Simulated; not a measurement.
**Run, CaHBr**

Input file of the program:

```yaml
crystal:
  lattice:
    - [3.908871, 0.0, 0.0]
    - [0.0, 3.908871, 0.0]
    - [0.0, 0.0, 8.015314]
  atoms:
    - { symbol: Ca, position: [0.0, 0.5, 0.14] }
    - { symbol: Ca, position: [0.5, 0.0, 0.86] }
    - { symbol: H, position: [0.0, 0.0, 0.0] }
    - { symbol: H, position: [0.5, 0.5, 0.0] }
    - { symbol: Br, position: [0.0, 0.5, 0.67] }
    - { symbol: Br, position: [0.5, 0.0, 0.33] }
  symmetry: { tolerance: 0.0003 }
kpoints:
  mp_grid: { grid: [7, 7, 3], shift: [0, 0, 0] }
  band_path:
    path:
      - [0.0, 0.0, 0.0]
      - [0.0, 0.5, 0.0]
      - [0.5, 0.5, 0.0]
      - [0.0, 0.0, 0.0]
      - [0.0, 0.0, 0.5]
      - [0.0, 0.5, 0.5]
      - [0.5, 0.5, 0.5]
      - [0.0, 0.0, 0.5]
      - [0.0, 0.5, 0.0]
      - [0.0, 0.5, 0.5]
      - [0.5, 0.5, 0.0]
    npoints: 6
magnetization:
  spin_polarized: false
scf:
  occupations: { method: fermi_dirac }
  lower_state_search: "off"
  max_iter: 200
hamiltonian:
  pseudopotentials: { kind: paw }
  xc: pbe
basis:
  ecutwfc: 420
  fft_grid_basis: typed
output:
  forces: true
  stress: true
  eigenvalues: true
  bader: true
  populations: true
  elf: true
  write_potential: true
  volumetric_format: npy
  dos:
    e_range: [-12, 8]
    de: 0.05
    projected: { site_lists: { Br: [Br], Ca: [Ca], H: [H] } }
checkpoint:
  read: saved_state
```

The run starts from an earlier solution of this cell. 

Output (shortened):

```
Free energy (F): -9239.6623 eV
Harris-Foulkes:  -9239.6623 eV  (|F-HF|=3.55e-8)
Internal energy: -9239.6623 eV  (E = F + TS)
E sigma→0 (E₀):  -9239.6623 eV
Fermi energy:    5.7684 eV
--- Per-component energies (eV) ---
  E_band       = -337.1916
  E_kinetic    = 850.9726
  E_local      = -2112.2487  (includes V_loc(G=0)·N_el)
  E_nonlocal   = 270.0512
  E_hartree    = 691.4155
  E_xc         = -823.4417
  E_vxc        = -575.3644  (∫ρ·V_xc dr)
  E_paw        = -6210.8902  (= ΣΔE_a)
  E_vpaw       = -153.4301  (= ΣTr[D̂ρ^β])
  E_aug_tail   = -0.0025  (compensation charges beyond the density's cutoff)
  E_ewald      = -1905.5186
  E_smearing   =  0.0000  (= −TS)
--- Stress (GPa, compression-positive) ---
       -0.3282       0.0000       0.0000
        0.0000      -0.3282       0.0000
        0.0000       0.0000       0.2454
  P = ⅓ Tr σ = -0.1370 GPa (-1.370 kbar)
--- Löwdin populations: 6 sites ---
  site symbol       q [e]
     0     Ca      8.4213
     1     Ca      8.4213
     2      H      1.6822
     3      H      1.6822
     4     Br      7.6369
     5     Br      7.6369
  spilling = 0.0144 (of n_electrons = 36.0000)
```

Total energies depend on the potentials used, so only differences within one code and one set of settings carry meaning.

Origin: a database entry at a rescaled volume.

Time and hardware: the run behind this (6 atoms in its input) needed 31 s on one thread (processor not recorded). The program was a development build.
